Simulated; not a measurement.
**GeS: equation of state with PBE**

Crystal: GeS.

```
Ge S
1.0
     1.93412   -5.52900    0.00000
     1.93412    5.52900    0.00000
     0.00000    0.00000    3.86175
Ge S
2 2
Direct
  0.13830 0.86170 0.25000
  0.86170 0.13830 0.75000
  0.35090 0.64910 0.25000
  0.64910 0.35090 0.75000
```

Measurements of this composition are mostly on another form, of space group No. 62.

```json
{
  "Program": "unnamed code",
  "Task": "equation of state",
  "Functional": "PBE",
  "Potentials or basis": "all-electron LAPW, scalar-relativistic",
  "Basis error allowed": "0.001 eV/atom",
  "k mesh": "7 × 7 × 7",
  "Occupations": "fermi-dirac, width 0.05 eV",
  "Spin": "no spin polarisation"
}
```

```
Equilibrium volume                        : 21.17 Å³/atom
Bulk modulus at fixed shape and positions : 60 GPa
Pressure derivative of the bulk modulus   : 4.0
```

Energy against volume, from the lowest point:
```
volume (Å³/atom)  energy (meV/atom)
          19.409              31.47
          19.822              17.77
          20.235               8.22
          20.648               2.40
          21.061               0.00
          21.474               0.68
          21.887               4.14
```

All runs of the series together: 3.3 min on 2 threads of Arm Neoverse V1, on a shared host.

Caveat: the cell was scaled at fixed shape and fractional positions, which overstates the stiffness of a crystal with free parameters, most of all of layers and chains.
